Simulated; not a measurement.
# Density of states of BN

```cif
data_structure
_symmetry_space_group_name_H-M 'F-43m'
_symmetry_Int_Tables_number 216
_cell_length_a 3.6150
_cell_length_b 3.6150
_cell_length_c 3.6150
_cell_angle_alpha 90.000
_cell_angle_beta 90.000
_cell_angle_gamma 90.000
_cell_volume 47.24
loop_
_atom_site_label
_atom_site_type_symbol
_atom_site_symmetry_multiplicity
_atom_site_Wyckoff_symbol
_atom_site_fract_x
_atom_site_fract_y
_atom_site_fract_z
_atom_site_occupancy
B1 B 4 a 0.00000 0.00000 0.00000 1
N1 N 4 c 0.25000 0.25000 0.25000 1
```

The runs use the primitive cell with vectors (0.000, 1.808, 1.808), (1.808, 0.000, 1.808), (1.808, 1.808, 0.000) Å, to which the k mesh refers.

The cell is COD entry 9008834, as deposited and not checked against the literature; nothing was relaxed.

All numbers below come from an electronic-structure code, DFT, PBE, all-electron LAPW, scalar-relativistic.

Sampling and basis: a Γ-centred 13×13×13 k mesh, Fermi–Dirac smearing of 0.03 eV, basis error target 1 meV/atom, no spin polarisation.

States per eV and cell, averaged over 0.4 eV, from -10.5 to 6.9 eV, with energies (bin centres) from the valence-band top; empty bins are left out. The partial columns, the largest 3 alone, are projections on Löwdin-orthogonalised atomic shells (those that the program's projection atoms carry: the occupied ones and, for some elements, an empty d or f shell; other empty shells have no column), summed over atoms of an element. Weights on diffuse s and p shells depend on that basis and aren't pure angular character.

| E (eV) | total | N 2p | B 2p | B 2s |
| --- | --- | --- | --- | --- |
| -10.4 | 0.07 | 0.04 | 0.02 | 0.01 |
| -10.0 | 0.19 | 0.11 | 0.04 | 0.03 |
| -9.6 | 0.26 | 0.15 | 0.06 | 0.04 |
| -9.2 | 0.35 | 0.20 | 0.08 | 0.05 |
| -8.8 | 0.50 | 0.29 | 0.11 | 0.07 |
| -8.4 | 1.00 | 0.62 | 0.17 | 0.17 |
| -8.0 | 0.71 | 0.44 | 0.11 | 0.11 |
| -7.6 | 0.34 | 0.20 | 0.06 | 0.04 |
| -7.2 | 0.37 | 0.22 | 0.08 | 0.04 |
| -6.8 | 0.55 | 0.34 | 0.13 | 0.05 |
| -6.4 | 0.54 | 0.34 | 0.12 | 0.05 |
| -6.0 | 0.58 | 0.37 | 0.14 | 0.05 |
| -5.6 | 0.64 | 0.41 | 0.16 | 0.05 |
| -5.2 | 0.74 | 0.48 | 0.19 | 0.05 |
| -4.8 | 0.89 | 0.58 | 0.25 | 0.04 |
| -4.4 | 0.91 | 0.60 | 0.25 | 0.04 |
| -4.0 | 0.88 | 0.59 | 0.23 | 0.03 |
| -3.6 | 0.87 | 0.60 | 0.23 | 0.03 |
| -3.2 | 0.85 | 0.60 | 0.22 | 0.02 |
| -2.8 | 0.83 | 0.60 | 0.21 | 0.02 |
| -2.4 | 0.83 | 0.61 | 0.19 | 0.01 |
| -2.0 | 0.75 | 0.57 | 0.17 | 0.01 |
| -1.6 | 0.51 | 0.39 | 0.10 | 0.01 |
| -1.2 | 0.37 | 0.30 | 0.07 | 0.00 |
| -0.8 | 0.27 | 0.23 | 0.04 | 0.00 |
| -0.4 | 0.17 | 0.15 | 0.02 | 0.00 |
| 0.0 | 0.03 | 0.02 | 0.00 | 0.00 |
| 4.8 | 0.02 | 0.00 | 0.01 | 0.00 |
| 5.2 | 0.06 | 0.00 | 0.04 | 0.00 |
| 5.6 | 0.09 | 0.00 | 0.05 | 0.00 |
| 6.0 | 0.13 | 0.01 | 0.07 | 0.00 |
| 6.4 | 0.16 | 0.01 | 0.09 | 0.00 |
| 6.8 | 0.20 | 0.02 | 0.11 | 0.01 |

Problem. Which of the resolved shells contributes most in the top eV of the valence band?

Solution. N 2p, with 84 % of all states there; B 2p follows with 14 %.

The run behind this (2 atoms in its input) took 13 s of wall time on one thread (processor not recorded). Launch command: `dft run input.yaml --threads 1 --pin off --max-ram 2048MiB --backend cpu --events-out ev --progress --plain --runs-dir out`. The program was a development build.
